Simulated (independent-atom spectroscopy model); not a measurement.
# Data sheet for K₂PtCl₆ from an independent-atom model

Density 3.547 g/cm³ (from a cell in the Crystallography Open Database); formula mass 486 g/mol; mass fractions K 16.1 %, Pt 40.1 %, Cl 43.8 %.

**Ion backscattering.** Calculated for a thin film: kinematic factor at the mean atomic weight, Rutherford cross section in the laboratory frame with L'Ecuyer screening, area = atoms × cross section. Energy loss, isotope splitting and nuclear resonances are left out, resolution is ideal, and atoms about as light as the ion give no peak.

Conditions: 2 MeV ⁴He ions, scattering angle 165°.

```tsv
energy (keV)	assignment	relative intensity	kinematic factor	cross section (b/sr)
1281	Cl	28.2	0.6403	0.377
1335	K	11.8	0.6677	0.473
1845	Pt	100.0	0.9225	8.02
```

**Neutron scattering length density.** Calculated from tabulated bound coherent scattering lengths (real part) and cross sections, with absorption scaled as 1/v; nuclear scattering only.

Wavelength 0.5 Å.

| Quantity | Value |
| --- | --- |
| Scattering length density | 3.27 × 10⁻⁶ Å⁻² |
| Critical q | 0.0128 Å⁻¹ |
| Absorption coefficient | 0.263 cm⁻¹ |
| Incoherent coefficient | 0.143 cm⁻¹ |
| N × coherent cross section (no crystal structure) | 0.370 cm⁻¹ |
| 1/e length, absorption and incoherent | 24.6 mm |
| X-ray scattering length density at Cu Kα (rₑNΣf₁, Henke) | 26.9 × 10⁻⁶ Å⁻² |
